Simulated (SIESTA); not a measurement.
LaN:

```
La N
1.0
     4.45848    0.00000    0.00000
     0.00000    4.45848    0.00000
     0.00000    0.00000    3.75611
La N
2 2
Cartesian
  0.0000 2.2292 2.7739
  2.2292 0.0000 0.9822
  0.0000 0.0000 0.0000
  2.2292 2.2292 0.0000
```

The cell comes from a database or a generator and needn't be the stable form of this composition.

Base run:

* Program: SIESTA 5.4.2
* Functional: BLYP
* Potentials or basis: PseudoDojo 0.4 standard (PBE files)
* Basis: DZP (energy shift 0.003 Ry; two zetas on semicore shells)
* Grid cutoff: 800 Ry
* Energy shift: 0.003 Ry
* k mesh: 6 × 6 × 7
* Occupations: fermi-dirac, width 0.05 eV
* Spin: no spin polarisation

Its results: band gap on the k mesh 1.20 eV, indirect (least direct gap 1.42 eV); pressure 13.3 GPa; largest force 0.871 eV/Å.

Problem. The run is repeated on the same cell with these changes: functional from BLYP to vdW-DF-cx. What comes out?

Solution. Band gap on the k mesh 1.11 eV, indirect (least direct gap 1.33 eV); pressure 4.3 GPa; largest force 0.757 eV/Å.

Caveats: the potentials were made for another functional, which shifts forces and pressure; spin-orbit coupling is left out, which moves the levels of the heavy elements; the basis of atomic orbitals isn't converged, which shifts pressures, moduli and gaps.

A k mesh can miss the band edges.

Wall-clock times with 4 atoms in the input: BLYP band structure, 6.1 min; vdW-DF-cx band structure, 9.7 min. They ran on one thread of Intel Xeon at 2.5 GHz (Skylake/Cascade Lake). Launch command: `siesta < LaN.fdf > LaN.out 2>&1`. The times give a sense of scale, and aren't a controlled comparison. The hosts were shared with other jobs, which can slow a run.
